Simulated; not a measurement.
**How much do the gradients of KLuC2O6 depend on the method?**

Cell: a Materials Project structure (computed, not necessarily an observed phase), taken as it stands.

Space group C2/c (No. 15); a = 8.4617, b = 9.3999, c = 6.8625 Å, β = 110.77°.

| site | Wyckoff | site symmetry | x | y | z |
| --- | --- | --- | --- | --- | --- |
| K | 4e | 2 | 0.5000 | 0.1203 | 0.7500 |
| Lu | 4e | 2 | 0.5000 | 0.5955 | 0.7500 |
| C | 8f | 1 | 0.2319 | 0.8776 | 0.7560 |
| O9 | 8f | 1 | 0.3325 | 0.7722 | 0.7788 |
| O13 | 8f | 1 | 0.2656 | 0.9843 | 0.8835 |
| O17 | 8f | 1 | 0.5832 | 0.3822 | 0.6043 |

One atom of each set is listed; the run and its k-mesh use a cell of 20 atoms with edges of 6.32, 6.32, 6.86 Å.

First run. Method: Kohn–Sham DFT, PBE, plane waves and PAW, scalar-relativistic, 420 eV cutoff, Γ-centred 4×4×4 k-points, Fermi–Dirac smearing 0.02 eV.

| site | V_zz (10²¹ V/m²) | η |
| --- | --- | --- |
| K | 0.80 | 0.69 |
| Lu | -9.64 | 0.73 |
| C | 2.31 | 0.28 |
| O9 | -12.75 | 0.97 |
| O13 | 10.94 | 0.86 |
| O17 | 12.27 | 0.56 |

Second run. The same atoms and settings, except that the functional is r2SCAN and the cutoff is 500 eV.

(1) Given the first result, estimate the second.

## Answers

(1) 

```json
{"site": "K", "V_zz": "0.85", "η": "0.67", "change of V_zz": "+0.05"}
{"site": "Lu", "V_zz": "-9.67", "η": "0.70", "change of V_zz": "-0.03"}
{"site": "C", "V_zz": "2.80", "η": "0.24", "change of V_zz": "+0.49"}
{"site": "O9", "V_zz": "-13.12", "η": "0.97", "change of V_zz": "-0.37"}
{"site": "O13", "V_zz": "11.50", "η": "0.86", "change of V_zz": "+0.56"}
{"site": "O17", "V_zz": "12.78", "η": "0.56", "change of V_zz": "+0.51"}
```

The largest change of V_zz is on O13, from 10.94 to 11.50. In per cent, |V_zz| changes by +7 on K, 0 on Lu, +22 on C, +3 to +5 on O (all sites that start above 0.5).

Without spin–orbit coupling the gradients at and beside Lu can be off by some per cent, at some sites by more.
For the first run: The largest force is 0.6 eV/Å, so the atoms aren't at the calculated equilibrium and relaxing them would move these values.
For the second run: At this cell the principal stresses reach 5 GPa in size with r2SCAN, which can matter for small gradients. The largest force is 1.0 eV/Å, so the atoms aren't at the calculated equilibrium and relaxing them would move these values.

Cost: of two timed runs behind this (inputs of 20 atoms), the shorter took 94 s of wall time and the longer 2.4 min, on one thread of Arm Neoverse V1. Launch command: `dft run input.yaml --threads 1 --pin off --max-ram 2560MiB --backend cpu --events-out ev --progress --plain --runs-dir out`. The hosts were shared, and the program was a development build.
